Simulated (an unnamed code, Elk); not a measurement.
## LaS: levels along high-symmetry lines

```
La S
1.0
     0.00000    2.92100    2.92100
     2.92100    0.00000    2.92100
     2.92100    2.92100    0.00000
La S
1 1
Direct
  0.00000 0.00000 0.00000
  0.50000 0.50000 0.50000
```

Atoms are numbered in the order listed.

The cell is COD entry 9008660, as deposited and not checked against the literature; nothing was relaxed. It is an old determination, and later ones may differ.

No spin–orbit coupling, which matters for the heavy atoms here.

Theory: DFT, PBE, all-electron APW+lo, Dirac cores, scalar-relativistic bands in Elk 11.2.3 with local patches.

Numerical set-up: a Γ-centred 7×7×7 k mesh, Fermi–Dirac smearing of 0.0136 eV, R·Kmax = 8 on the mean sphere radius, lmax = 10, no spin polarisation; local orbitals for empty d or f shells were added to the species files; the unnamed code's LAPW agrees with Elk's plain run of this crystal in finding no gap (where the two part, Elk's levels and gaps are left out).

Points in fractions of the reciprocal vectors of this cell: Γ (0, 0, 0), X (0.5, 0, 0.5), U (0.625, 0.25, 0.625), K (0.375, 0.375, 0.75), L (0.5, 0.5, 0.5), W (0.5, 0.25, 0.75). The path joins them by straight lines in the order Γ–X–U–K–Γ–L–W–X; legs that retrace an earlier one aren't tabulated. Energies are in eV from the Fermi level.

Q: List the levels at W between -20 and 8.5 eV.

A: -17.20, -17.18 (×2), -13.38, -4.87, -3.89 (×2), 0.33 (×2), 1.63 (×2), 1.69, 1.81, 1.83, 2.49 (×2), 3.70, 4.04, 4.45, 8.17.

Q: List the levels at K between -20 and 8.5 eV.

A: -17.35, -17.27, -16.88, -13.42, -4.58, -4.17, -3.89, -0.63, 1.33, 1.46, 1.63, 1.69, 1.83, 1.88, 2.19, 3.47, 3.76, 4.06, 4.51, 6.08, 7.92.

Q: List the levels at X between -20 and 8.5 eV.

A: -17.39, -16.96 (×2), -13.96, -3.80, -3.45 (×2), -2.01, 1.56 (×2), 1.69 (×2), 1.83, 2.18 (×2), 2.39, 3.82, 4.42 (×2), 5.08, 7.40.

Q: What is the band gap?

A: none: with an odd electron count and no spin polarisation the bands can't all be full, a metal in this set-up (spin order or a larger cell could open a gap).

Wall time with 2 atoms in the input: unnamed code, 15 s on one thread (processor not recorded). Some hosts were shared, so the times are rough. The unnamed code was a development build.
